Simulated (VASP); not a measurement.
# GaSb: relaxation with set parts of the cell free, by free to move

GaSb, P1 (no. 1), 4 atoms in the cell. PBE, constrained relaxation; PAW potentials Sb, Ga_d (PBE set).

| Free to move | Volume (Å³/atom) | Pressure in a fresh run at the final cell (GPa) | Pressure printed at the end of the relaxation (GPa) | Ionic steps, all stages | Electronic steps, all stages | Time (s) |
|---|---|---|---|---|---|---|
| atoms | 24.510 | -1.18 | -1.18 | 13 | 73 | 32 |
| atoms, shape and volume | 24.000 | 0.01 | 0.05 | 37 | 193 | 90 |
| atoms and shape at fixed volume | 24.510 | -1.08 | -1.08 | 25 | 147 | 61 |
| shape alone | 24.510 | -1.11 | -1.04 | 41 | 231 | 95 |
| shape and volume | 24.020 | -0.01 | 0.02 | 45 | 256 | 121 |
| volume alone | 23.986 | 0.00 | 0.00 | 5 | 49 | 18 |
| atoms and volume | 23.966 | -0.01 | -0.01 | 24 | 132 | 54 |
| atoms and the z components of the lattice | 24.386 | -0.94 | -0.94 | 18 | 109 | 43 |
| atoms and the x and y components of the lattice | 23.981 | 0.04 | 0.07 | 30 | 157 | 68 |
| atoms and the y and z components of the lattice | 24.112 | -0.23 | -0.23 | 36 | 190 | 88 |

Limits: this is another structure than the stable one of the compound; the start was distorted on purpose (random strain, atoms moved at random), so the space group given is the start's and not the crystal's.

## Input of the first row

INCAR.step1:
```
SYSTEM = GaSb
PREC = Accurate
ENCUT = 400
EDIFF = 1E-6
ISMEAR = 0
SIGMA = 0.05
LREAL = .False.
LASPH = .True.
NELM = 100
ALGO = Normal
LWAVE = .False.
LCHARG = .False.
IBRION = 2
NSW = 80
ISIF = 2
EDIFFG = -0.01
POTIM = 0.5
ISYM = 0
KPAR = 4
```

INCAR.step3, as INCAR.step1 but for:
```
- IBRION = 2
- NSW = 80
- EDIFFG = -0.01
- POTIM = 0.5
+ NSW = 0
```

KPOINTS:
```
k-points
0
Gamma
  3 3 5
```

POSCAR.step1:
```
GaSb
1.0
    5.5258990000     -0.0132590000     -0.0056860000
   -0.0132590000      5.5567250000      0.0282910000
   -0.0032850000      0.0163440000      3.1930130000
Sb Ga
2 2
Direct
    0.0054160000      0.0019920000     -0.0013300000
    0.4915870000      0.5026940000      0.5003540000
   -0.0019870000      0.4999750000      0.7491660000
    0.5049840000     -0.0046610000      0.2518100000
```

POSCAR.step3:
```
GaSb
1.0
    5.5258990000     -0.0132590000     -0.0056860000
   -0.0132590000      5.5567250000      0.0282910000
   -0.0032850000      0.0163440000      3.1930130000
Sb Ga
2 2
Direct
    0.0018546228      0.9994546092      0.9961955360
    0.4977470269      0.4985844461      0.4957794747
    0.9980920191      0.5014334903      0.7539357578
    0.5023063312      0.0005274544      0.2540892315
```

Commands (each step's output is kept before the next begins):
```
cat potpaw_PBE.64/Sb/POTCAR potpaw_PBE.64/Ga_d/POTCAR > POTCAR
cp INCAR.step1 INCAR
cp POSCAR.step1 POSCAR
mpirun -np 4 vasp_std > vasp.out
cp CONTCAR POSCAR
mpirun -np 4 vasp_std > vasp.out
cp CONTCAR POSCAR
cp INCAR.step3 INCAR
cp POSCAR.step3 POSCAR
mpirun -np 4 vasp_std > vasp.out
```

Changes of the last row against the first:
```
(steps 1 and 2)
- ISIF = 2
+ ISIF = 3
+ LATTICE_CONSTRAINTS = .FALSE. .TRUE. .TRUE.
```

VASP 6.6.1 took 32 s on 4 cores (Intel Xeon 6975P-C (Granite Rapids)), a shared host.
